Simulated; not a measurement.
Input of a run:

File input.yaml:

```yaml
crystal:
  lattice:
    - [4.72500306, 0.0, 0.0]
    - [0.0, 4.72500306, 0.0]
    - [0.0, 0.0, 4.72500306]
  atoms:
    - { symbol: Ge, position: [0.15763663, 0.15763663, 0.15763663] }
    - { symbol: Ge, position: [0.65763663, 0.34236337, 0.84236337] }
    - { symbol: Ge, position: [0.84236337, 0.65763663, 0.34236337] }
    - { symbol: Ge, position: [0.34236337, 0.84236337, 0.65763663] }
    - { symbol: Mn, position: [0.86288818, 0.86288818, 0.86288818], spin: 4.0 }
    - { symbol: Mn, position: [0.36288818, 0.63711182, 0.13711182], spin: 4.0 }
    - { symbol: Mn, position: [0.13711182, 0.36288818, 0.63711182], spin: 4.0 }
    - { symbol: Mn, position: [0.63711182, 0.13711182, 0.36288818], spin: 4.0 }
hamiltonian:
  xc: lda
  pseudopotentials: { kind: paw }
  hubbard: { sites: [{ species: Mn, l: d, u_eff: 2.0 }] }
magnetization:
  spin_polarized: true
kpoints:
  mp_grid: { grid: [6, 6, 6] }
scf:
  occupations: { method: fermi_dirac, width: 0.05 }
output:
  forces: true
  stress: true
  eigenvalues: true
relax:
  f_tol: 0.01
  max_steps: 40
  cell: { stress_tol: 0.05 }
```

Potentials or basis: built-in PAW.

Launch:

```bash
$ dft run input.yaml --threads 4 --pin off --max-ram 11264MiB --backend cpu --events-out ev --progress --plain --runs-dir out
```

Q: Estimate the space group after relaxing (to 0.05 Å).

A: P2_13 (No. 198).

Q: What does it give for the absolute moment?

A: 11.64 μB per cell.

Final structure:
```yaml
crystal:
  lattice:
    - [4.70829, 0.00000, 0.00000]
    - [0.00000, 4.70829, 0.00000]
    - [0.00000, 0.00000, 4.70829]
  atoms:
    - { symbol: Ge, position: [0.15758, 0.15758, 0.15758] }
    - { symbol: Ge, position: [0.65758, 0.34242, 0.84242] }
    - { symbol: Ge, position: [0.84242, 0.65758, 0.34242] }
    - { symbol: Ge, position: [0.34242, 0.84242, 0.65758] }
    - { symbol: Mn, position: [0.86232, 0.86232, 0.86232] }
    - { symbol: Mn, position: [0.36232, 0.63768, 0.13768] }
    - { symbol: Mn, position: [0.13768, 0.36232, 0.63768] }
    - { symbol: Mn, position: [0.63768, 0.13768, 0.36232] }
```

Caveat: the magnetic or orbital state may not be the lowest; the U is typed as a test and isn't derived for this compound. The state reached can hang on the start; a lower one may exist.

Cost: the LDA+U cell relaxation behind this (8 atoms in its input) took 8.8 min of wall time on 4 threads of Arm Neoverse V1, with a peak memory of 4.1 GiB. The host was shared, so the time is rough. The program was a development build.
